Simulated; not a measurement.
Gradients around a point defect in SiO2 with nitrogen replacing Si

Defect: nitrogen replacing Si, cell charge +1, 24 atoms; a supercell of SiO2 (space group I-42d) built from a computed structure from the Materials Project (it need not be an observed phase), with the ions relaxed around the defect (PBE).

Space group P-4 (No. 81); a = 7.0068, c = 7.3113 Å.

```csv
site,Wyckoff,site symmetry,x,y,z
N,1a,-4..,0.0000,0.0000,0.0000
Si2,2g,2..,0.5000,0.0000,0.4969
Si4,1c,-4..,0.5000,0.5000,0.0000
Si5,4h,1,0.2359,0.2439,0.2397
O9,4h,1,0.1597,0.0450,0.1083
O10,4h,1,0.6755,0.0694,0.6288
O11,4h,1,0.1597,0.5901,0.6400
O12,4h,1,0.6810,0.5866,0.1135
```

One atom of each set is listed; the run and its k-mesh use a cell of 24 atoms with edges of 7.31, 7.01, 10.13 Å.

The numbers come from a DFT calculation (PBE, plane waves and PAW, scalar-relativistic, 420 eV cutoff, Γ-centred 4×4×4 k-points, Fermi–Dirac smearing 0.01 eV, cell charge +1).

C_Q = eQV_zz/h, which is 24.18 MHz for Q = 1 b and V_zz = 10²¹ V/m²; η = (V_xx − V_yy)/V_zz.

Moments used: Q(14N) = 20.44 mb; Q(17O) = -25.58 mb. A dash for C_Q marks nuclei without such a moment.

The last gradient column comes from a run on the pure host: its own cell of 6 atoms at the same lattice, PBE, 9×9×9 k-points, ions relaxed with PBE. Small differences can come from the two k-meshes.

Problem. List the sites by distance from the defect with their parameters.

Solution. The run is not spin-polarised.

```tsv
site	atoms alike	distance (Å)	V_zz (10²¹ V/m²)	η	C_Q (MHz)	V_zz (η) in the pure host
N	1	0.00	-0.36	0.00	-0.179	Si 0.018 (0.00)
O9	4	1.41	26.8	0.28	-16.6	9.39 (0.20)
Si5	4	2.95	3.72	0.25	–	0.018 (0.00)
O10	4	3.57	10.32	0.24	-6.39	9.39 (0.20)
O12	4	3.75	10.19	0.05	-6.30	9.39 (0.20)
O11	4	4.05	10.42	0.26	-6.44	9.39 (0.20)
Si2	2	5.05	2.09	0.22	–	0.018 (0.00)
```

The nearest sites are listed, then the nearest (where missing) and the farthest of each element: 7 of 8 sites, with |V_zz| up to 1.92 on the others.

Against the pure host, among the host's own atoms, the gradient tensor moves most on O9 at 1.41 Å, by 19.53 along its most changed direction (V_zz from 9.39 to 26.8); on Si2, the farthest listed (5.05 Å), it moves by 2.10.

The impurity has 4 O at 1.41 Å.

The defect repeats with the cell of 24 atoms, so it feels its images. Si2 lies about as near to a second image as to the first, so V_zz and η there (zeros too) aren't those beside a lone defect. The relaxation keeps the site symmetry -4 of the start, so the impurity can't leave its site; a start off the site could end lower. A uniform background compensates the cell's charge.

Of two timed runs behind this (inputs of 6 to 24 atoms), the shorter took 39 s of wall time and the longer 8.4 min, on one thread of Arm Neoverse V1 or Arm Neoverse V2. Launch command: `dft run input.yaml --threads 1 --pin off --max-ram 3072MiB --backend cpu --events-out ev --progress --plain --runs-dir out`. The machines were shared with other jobs. The program was a development build.
